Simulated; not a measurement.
# TiMo: the effect of functional

Crystal: TiMo.

```xyz
2
Lattice="1.6248 -2.4067 0.0000 1.6248 2.4067 0.0000 0.0000 0.0000 4.3341" Properties=species:S:1:pos:R:3 pbc="T T T"
Mo    0.0000    0.0000    0.0000
Ti    1.6248    0.0000    2.1670
```

The cell comes from a database or a generator and needn't be the stable form of this composition.

The cell isn't the ideal one: volume scaled by 1.06.

Alike in all runs:

| Item | Value |
| --- | --- |
| Program | unnamed code |
| Task | single point |
| Potentials or basis | all-electron LAPW, scalar-relativistic |
| Basis error allowed | 0.001 eV/atom |
| k mesh | 10 × 10 × 6 |
| Occupations | fermi-dirac, width 0.05 eV |
| Spin | no spin polarisation |

```csv
functional,cutoff,pressure (GPa)
LDA,251 eV (chosen from the basis error),-19.3
PBEsol,252 eV (chosen from the basis error),?
r2SCAN,252 eV (chosen from the basis error),-11.1
```

Q: What does the run with functional PBEsol give?

A: Pressure -15.0 GPa.

Runs at the PBE level aren't shown here.

Wall times with 2 atoms in the input: LDA single point, 19 s; PBEsol single point, 20 s; r2SCAN single point, 23 s. They ran on one thread of Intel Xeon Platinum 8488C (Sapphire Rapids). Each time covers all that its run computed. The hosts were shared with other jobs. The program was a development build.
